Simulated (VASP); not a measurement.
# C (C2/m) in VASP: a series of runs, part 2 of 2

VASP 6.6.1.

## Step 4: Single point, PBE+D3(BJ)

This run uses another cell than the first one, of 68.45 Å³/atom, 7.711 times its volume.

INCAR

```
ALGO = Normal ; DIPOL = 0.5 0.5 0.500
EDIFF = 1E-6 ; ENCUT = 520
GGA = PE ; IDIPOL = 3
ISIF = 2 ; ISMEAR = 0
IVDW = 12 ; LASPH = True
LCHARG = True ; LDIPOL = True
LELF = True ; LREAL = False
LVACPOTAV = True ; LVHAR = True
LWAVE = False ; NBANDS = 11
NELM = 100 ; PREC = Accurate
SIGMA = 0.1
```

KPOINTS

```
k-points
0
Gamma
  21 21 1
```

POSCAR

```
C
1.0
    2.4656963731     -0.0000077607      0.0000000000
    1.2328554416      2.1353515084      0.0000000000
    0.0000000000      0.0000000000     26.0015393195
C
2
Direct
    0.1656234898      0.1656234898      0.5000002658
    0.4989568488      0.4989568488      0.4999997342
```

Potentials or basis: VASP PAW PBE potentials, release 64 (C).

Launch:

```
$ cat potpaw_PBE.64/C/POTCAR > POTCAR
$ mpirun -np 1 vasp_std > vasp.out
```

OUTCAR:

```text
EDIFF = 1E-6
   ENCUT = 520
   GGA = PE
   ISIF = 2
   ISMEAR = 0
   IVDW = 12
   LASPH = True
   LREAL = False
   NELM = 100
   PREC = Accurate
 IVDW          = 12

 ion  position               nearest neighbor table
   1  0.166  0.166  0.500-   2 1.42   2 1.42   2 1.42
   2  0.499  0.499  0.500-   1 1.42   1 1.42   1 1.42

  LATTYP: Found a hexagonal cell.
 ALAT       =     2.4656963731
 C/A-ratio  =    10.5453127170

  Lattice vectors:

 A1 = (  -1.2328554416,  -2.1353515084,   0.0000000000)
 A2 = (   2.4656963731,  -0.0000077607,   0.0000000000)
[... 533 lines left out ...]

  FORCE on cell =-STRESS in cart. coord.  units (eV):
  Direction    XX          YY          ZZ          XY          YZ          ZX
  --------------------------------------------------------------------------------------
  -------------------------------------------------------------------------------------
  Total       0.07830     0.07830    -0.01080     0.00000    -0.00000     0.00000
  in kB       0.91635     0.91635    -0.12634     0.00000    -0.00000     0.00000
  external pressure =        0.57 kB  Pullay stress =        0.00 kB

 VOLUME and BASIS-vectors are now :
 -----------------------------------------------------------------------------
  energy-cutoff  :      520.00
  volume of cell :      136.90
      direct lattice vectors                 reciprocal lattice vectors
     2.465696373 -0.000007761  0.000000000     0.405564202 -0.234154439  0.000000000
     1.232855442  2.135351508  0.000000000     0.000001474  0.468306121  0.000000000
     0.000000000  0.000000000 26.001539320     0.000000000  0.000000000  0.038459261

 POSITION                                       TOTAL-FORCE (eV/Angst)
 -----------------------------------------------------------------------------------
      0.61257      0.35366     13.00078         0.000000     -0.000000     -0.000000
      1.84542      1.06544     13.00076        -0.000000      0.000000      0.000000
 -----------------------------------------------------------------------------------
    total drift:                               -0.000011     -0.000007      0.004113

  FREE ENERGIE OF THE ION-ELECTRON SYSTEM (eV)
  ---------------------------------------------------
  free  energy   TOTEN  =       -18.6281748041 eV

  energy  without entropy=      -18.6276630675  energy(sigma->0) =      -18.62791894

 vacuum level on the upper side and lower side of the slab         1.156         1.155
```

Run time: 40 s. Hardware: 1 thread of Intel Xeon 6975P-C (Granite Rapids), shared host; peak memory 0.27 GiB.

What came out:

```yaml
Free_energy: -18.6282 eV
Band_gap_on_the_k_mesh: none (metal or under the smearing width)
Dispersion_energy_per_atom: -0.089 eV
Work_function_of_the_upper_face: 4.24 eV
Work_function_of_the_lower_face: 4.24 eV
```

Levels at points of the mesh, in eV from the Fermi level:
```tsv
k point	band 1	band 2	band 3	band 4	band 5	band 6	band 7	band 8	band 9
(0.00, 0.00, 0.00)	-19.53	-7.62	-3.05	-3.05	3.26	4.03	4.30	4.76	5.05
```

## Step 5: Single point, PBE+D3(BJ)

This run uses another cell than the first one, of 68.45 Å³/atom, 7.711 times its volume.

INCAR

```
SYSTEM = C
PREC = Accurate
ENCUT = 520
EDIFF = 1E-7
ISMEAR = 0
SIGMA = 0.1
LREAL = .False.
LASPH = .True.
NELM = 100
ALGO = Normal
ISIF = 2
LWAVE = .False.
LCHARG = .True.
LDIPOL = .True.
IDIPOL = 3
DIPOL = 0.5 0.5 0.500
GGA = PE
IVDW = 12
LELF = .True.
LVHAR = .True.
LVACPOTAV = .True.
NBANDS = 11
```

KPOINTS

```
Automatic mesh
0
Gamma
  21 21 1
  0 0 0
```

POSCAR is that of step 4.

Potentials or basis: VASP PAW PBE potentials, release 64 (C).

Launch:

```
$ cat potpaw_PBE.64/C/POTCAR > POTCAR
$ mpirun -np 1 vasp_std > vasp.out
```

OUTCAR:

```text
SYSTEM = C
   PREC = Accurate
   ENCUT = 520
   EDIFF = 1E-7
   ISMEAR = 0
   LREAL = .False.
   LASPH = .True.
   NELM = 100
   ISIF = 2
   GGA = PE
   IVDW = 12
 IVDW          = 12

 ion  position               nearest neighbor table
   1  0.166  0.166  0.500-   2 1.42   2 1.42   2 1.42
   2  0.499  0.499  0.500-   1 1.42   1 1.42   1 1.42

  LATTYP: Found a hexagonal cell.
 ALAT       =     2.4656963731
 C/A-ratio  =    10.5453127170

  Lattice vectors:

 A1 = (  -1.2328554416,  -2.1353515084,   0.0000000000)
 A2 = (   2.4656963731,  -0.0000077607,   0.0000000000)
 A3 = (   0.0000000000,   0.0000000000,  26.0015393195)

Analysis of symmetry for initial positions (statically):
=====================================================================
 Subroutine PRICEL returns:
 Original cell was already a primitive cell.

 Routine SETGRP: Setting up the symmetry group for a
 hexagonal supercell.

 Subroutine GETGRP returns: Found 24 space group operations
 (whereof  4 operations were pure point group operations)
 out of a pool of 24 trial point group operations.

[... 183 lines left out ...]
      6       0.9482      0.00000
      7       1.2236      0.00000
      8       1.6881      0.00000
      9       1.9674      0.00000
     10       2.8764      0.00000
     11       3.2749      0.00000
[... 309 lines left out ...]
 k-point    24 :       0.2857    0.0952    0.0000
  band No.  band energies     occupation
      1     -21.1253      2.00000
      2     -10.2663      2.00000
      3      -8.9518      2.00000
      4      -8.6118      2.00000
      5       2.2092      0.00000
      6       3.0028      0.00000
      7       3.3158      0.00000
      8       3.7613      0.00000
      9       4.0478      0.00000
     10       4.2005      0.00000
     11       4.9468      0.00000

 [... further k-points ...]

------------------------ aborting loop because EDIFF is reached ----------------------------------------

 vacuum level on the upper side and lower side of the slab       (xc-potential included)        -0.090        -0.090

 Edisp (eV)   -0.17716

 E8    (eV) :    -0.0555

  FORCE on cell =-STRESS in cart. coord.  units (eV):
  Direction    XX          YY          ZZ          XY          YZ          ZX
  --------------------------------------------------------------------------------------
  -------------------------------------------------------------------------------------
  Total       0.07830     0.07830    -0.01071     0.00000     0.00000     0.00000
  in kB       0.91632     0.91632    -0.12538     0.00000     0.00000     0.00000
  external pressure =        0.57 kB  Pullay stress =        0.00 kB

 VOLUME and BASIS-vectors are now :
 -----------------------------------------------------------------------------
  energy-cutoff  :      520.00
  volume of cell :      136.90
      direct lattice vectors                 reciprocal lattice vectors
     2.465696373 -0.000007761  0.000000000     0.405564202 -0.234154439  0.000000000
     1.232855442  2.135351508  0.000000000     0.000001474  0.468306121  0.000000000
     0.000000000  0.000000000 26.001539320     0.000000000  0.000000000  0.038459261

 POSITION                                       TOTAL-FORCE (eV/Angst)
 -----------------------------------------------------------------------------------
      0.61257      0.35366     13.00078         0.000000      0.000000      0.000000
      1.84542      1.06544     13.00076        -0.000000     -0.000000     -0.000000
 -----------------------------------------------------------------------------------
    total drift:                               -0.000011     -0.000007      0.004113

  FREE ENERGIE OF THE ION-ELECTRON SYSTEM (eV)
  ---------------------------------------------------
  free  energy   TOTEN  =       -18.6281748568 eV

  energy  without entropy=      -18.6276631202  energy(sigma->0) =      -18.62791899

 vacuum level on the upper side and lower side of the slab         1.156         1.155
```

OSZICAR:

```text
N       E                     dE             d eps       ncg     rms          rms(c)
DAV:   1     0.569087535223E+02    0.56909E+02   -0.31932E+03  1120   0.512E+02
DAV:   2    -0.144263139705E+02   -0.71335E+02   -0.59025E+02  1528   0.108E+02
DAV:   3    -0.196664937091E+02   -0.52402E+01   -0.52023E+01  1485   0.400E+01
[... 13 lines left out ...]
DAV:  17    -0.184510094731E+02   -0.18836E-04   -0.28271E-07  1226   0.220E-03    0.342E-04
DAV:  18    -0.184510121708E+02   -0.26977E-05   -0.93714E-09  1283   0.470E-04    0.329E-04
DAV:  19    -0.184510142599E+02   -0.20891E-05   -0.26998E-08  1160   0.513E-04    0.487E-05
DAV:  20    -0.184510145012E+02   -0.24130E-06   -0.88454E-10  1273   0.107E-04    0.316E-05
DAV:  21    -0.184510145540E+02   -0.52765E-07   -0.37939E-10  1244   0.670E-05
   1 F= -.18628175E+02 E0= -.18627919E+02  d E =-.511737E-03
```

It took 40 s on 1 thread of Intel Xeon 6975P-C (Granite Rapids), shared host; peak memory 0.26 GiB.

What came out:

```
Free energy                     : -18.6282 eV
Band gap on the k mesh          : none (metal or under the smearing width)
Dispersion energy per atom      : -0.089 eV
Work function of the upper face : 4.24 eV
Work function of the lower face : 4.24 eV
```

## Step 6: The runs side by side

| task | cell | k mesh | cutoff (eV) | smearing | dipole correction | gap on the mesh (eV) | pressure (GPa) |
| --- | --- | --- | --- | --- | --- | --- | --- |
| single point | C2/m, 8.88 Å³/atom | 14 × 14 × 8 | 520 | gaussian 0.02 eV | no | 0.69 | 0.4 |
| relaxation of cell and atoms | relaxed | 14 × 14 × 8 | 600 | gaussian 0.02 eV | no | 0.63 | 0.0 |
| single point | P6/mmm, 68.45 Å³/atom | 21 × 21 × 1 | 520 | gaussian 0.1 eV | yes | none | - |

Alike in all rows: level PBE+D3(BJ); potentials or basis VASP PAW PBE potentials, release 64 (C); no spin polarisation.

Absolute energies hang on the potentials; compare differences alone.
